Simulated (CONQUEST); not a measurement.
# GaAs under changes of volume

One of the cells (22.590 Å³/atom); the others are scaled copies at fixed shape and fractional positions:

```
CELL_PARAMETERS angstrom
3.99777 0.00000 0.00000
0.00000 3.99777 0.00000
0.00000 0.00000 5.65370
ATOMIC_POSITIONS crystal
As 0.00000 0.50000 0.25000
As 0.50000 0.00000 0.75000
Ga 0.00000 0.00000 0.00000
Ga 0.50000 0.50000 0.50000
```

* Program: CONQUEST 1.3
* Functional: PBE
* Potentials or basis: PseudoDojo NC PBE, SZP, grid of 40 × 40 × 60 points
* k mesh: 7 × 7 × 5
* Occupations: fermi-dirac, width 0.05 eV
* Spin: no spin polarisation

```csv
volume (Å³/atom),energy over the lowest point (meV/atom),pressure (GPa),gap on the mesh (eV)
21.234,122.19,12.9,1.39
21.686,88.62,10.9,1.29
22.138,?,?,?
22.590,39.72,6.8,0.89
23.041,22.63,5.4,0.71
23.493,9.26,4.1,0.53
23.945,0.00,2.6,0.36
```

Task: What does the run at 22.138 Å³/atom give?

Result: Energy over the lowest point 61.26 meV/atom; pressure 8.6 GPa; gap on the mesh 1.09 eV.

Worked out: A Birch-Murnaghan fit of order 3 (a polynomial in V^(-2/3)) to the other rows has no minimum within the range. It gives 61.48 meV/atom at 22.138 Å³/atom, against the run's 61.26, and -dE/dV = 8.7 GPa, against 8.6. A parabola through the other rows of the gap, of slope -8.51 eV per unit of ln V there, gives 1.08 eV, against the run's 1.09.

Energies are extrapolated to zero smearing.

Caveats: the atomic basis is small; an odd mesh through Γ misses points on the zone boundary, where band edges often lie; the basis of atomic orbitals isn't converged, which shifts pressures, moduli and gaps; the run breaks the cell's symmetry a little (some runs). Spin-orbit coupling on As, Ga is left out.

Run times: 7 timed runs behind this (PBE equation of state) took 61 to 76 s of wall time each (median 70 s), on one thread of Intel Xeon Platinum 8375C (Ice Lake). Launch command: `Conquest`. The hosts were shared with other jobs.
